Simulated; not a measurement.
# Lattice dynamics at Γ of Na2Se (Fm-3m)

Perturbation theory with PBEsol in a PAW code on the PBEsol cell, ground state and force constants on a 6×6×6 mesh. Spin-unpolarised throughout; all numbers are computed.

The symmetry is Fm-3m (No. 225, cubic); conventional cell a = 6.770 Å, 25.86 Å³ an atom. Around Na lie 4 Se at 2.93 Å; around Se lie 8 Na at 2.93 Å.

```
CELL_PARAMETERS angstrom
0.00000 3.38513 3.38513
3.38513 0.00000 3.38513
3.38513 3.38513 0.00000
ATOMIC_POSITIONS crystal
Na 0.25000 0.25000 0.25000
Na 0.75000 0.75000 0.75000
Se 0.00000 0.00000 0.00000
```

Optical modes without the longitudinal term:

| ω (cm⁻¹) | degeneracy | IR intensity, summed over the level ((D/Å)²/amu) |
| --- | --- | --- |
| 158 | 3 | 8.93 |
| 176 | 3 | 0.00 |

The zone-centre optical frequencies run from 158 to 176 cm⁻¹, none imaginary (the rest of the zone wasn't tested). With the long-range field the highest mode reaches 213 cm⁻¹. The program warns that the force constants, and all that is formed from them, aren't settled on this k mesh. Of the real levels 1 is infrared active, the strongest at 158 cm⁻¹.

The electronic dielectric tensor ε∞ is 3.97 in all directions. With the ions relaxed, ε⁰ is 7.3 in all directions. Born charges, averaged over directions: Na +0.97, Se -1.94 e.

With one polar mode in a cubic crystal the Lyddane-Sachs-Teller relation applies: (ω_LO/ω_TO)² = (213.3/157.8)² = 1.828, and ε⁰/ε∞ = 7.259/3.971 = 1.828. The refractive index √ε∞ is 1.99.

For comparison, on the r2SCAN cell the mean ε∞ is 3.52 with r2SCAN (ground state on 6×6×6; least gap 2.67 eV), 3.90 with PBE (ground state on 6×6×6; least gap 2.09 eV).

Spin-orbit coupling is left out.

Run times: 8 timed runs behind this needed 3.8 s to 2 min of wall time each (median 10 s), on 2 threads (processor not recorded). Of these: PBE band structure (3 atoms), 3.8 s; r2SCAN single point (3 atoms), 5.7 s; PBE relaxation (3 atoms), 5.8 s; PBEsol relaxation (3 atoms), 6.6 s; r2SCAN relaxation (3 atoms), 14 s; PBEsol phonon run, 64 s. Each time covers all that its run computed. The program was a development build.
